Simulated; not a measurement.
# CaF$_{2}$ (P4/mmm), tetragonal deformation path

Method: DFT PBEsol, scalar-relativistic, plane waves, PAW. Settings: plane waves to 420 eV, k-mesh 8×8×8 (Γ-centred), Gaussian smearing 0.05 eV. No spin polarisation. Energies are free energies at this smearing, counted from the undisturbed cell; pressure is positive in compression.

The starting cell (as given, not relaxed at this level; it stands at -3.9 GPa; this form isn't the usual structure):

```
Ca F
1.0
     3.74957    0.00000    0.00000
     0.00000    3.74957    0.00000
     0.00000    0.00000    3.02289
Ca F
1 2
Direct
  0.00000 0.00000 0.50000
  0.00000 0.50000 0.00000
  0.50000 0.00000 0.00000
```

At fixed volume and fractional coordinates, lengths along (0.000, 0.000, 1.000) are scaled against those across it; ρ is that ratio over its starting value.

```csv
ρ,ΔE (meV/atom)
0.800,270.1
0.850,141.1
0.920,36.1
0.960,8.2
1.000,0.0
1.050,14.4
1.100,53.4
1.200,195.6
1.300,411.7
```

Predict the gap on the mesh (eV) at each point.

| ρ | gap on the mesh (eV) |
| --- | --- |
| 0.800 | 4.22 |
| 0.850 | 4.60 |
| 0.920 | 4.96 |
| 0.960 | 5.06 |
| 1.000 | 5.04 |
| 1.050 | 4.85 |
| 1.100 | 4.51 |
| 1.200 | 3.60 |
| 1.300 | 2.52 |

Cost: 9 of the runs behind this (PBEsol single point; inputs of 3 atoms) took 2.9 to 4.8 s of wall time each (median 3.5 s), on one thread (processor not recorded). Launch command: `dft run input.yaml --threads 1 --pin off --max-ram 1228MiB --backend cpu --events-out ev --progress --plain --runs-dir out`. The program was a development build.
